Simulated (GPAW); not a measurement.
CoCN, 3 atoms in the cell. Symmetry: R3m, No. 160, trigonal system. The conventional cell has a = 2.804 Å, b = 2.804 Å, c = 10.821 Å, α = 90.00°, β = 90.00°, γ = 120.00°. Co (site symmetry 3m) is surrounded by 3 N at 1.99 Å and 3 C at 2.00 Å. N (site symmetry 3m) is surrounded by 1 C at 1.27 Å. C (site symmetry 3m) is surrounded by 1 N at 1.27 Å. The cell comes from a database or a generator and needn't be the stable form of this composition.

- Program: GPAW 26.7.0
- Task: single point
- Functional: PBE
- Potentials or basis: GPAW PAW data sets (gpaw-data 1.2.1)
- Cutoff: 800 eV
- Basis: pw
- k mesh: 11 × 11 × 11
- Occupations: gaussian, width 0.1 eV
- Spin: collinear spin, ferromagnetic start
- Starting moments: [2.0, 0.0, 0.0] μB
- Maxiter: 150

Potentials or basis: GPAW PAW data sets (gpaw-data 1.2.1), pw.

Launch:

```sh
$ OMP_NUM_THREADS=1 python run.py
```

Hardware: 1 thread of Arm Neoverse V1, on a shared host.

Question: How long does it take, and how much memory?

Answer: It took 6.9 min on 1 thread of Arm Neoverse V1, with other jobs on the host, peak memory 0.34 GiB. Counts: scf iterations 17, plane waves 1284, bands 20, k points 146.
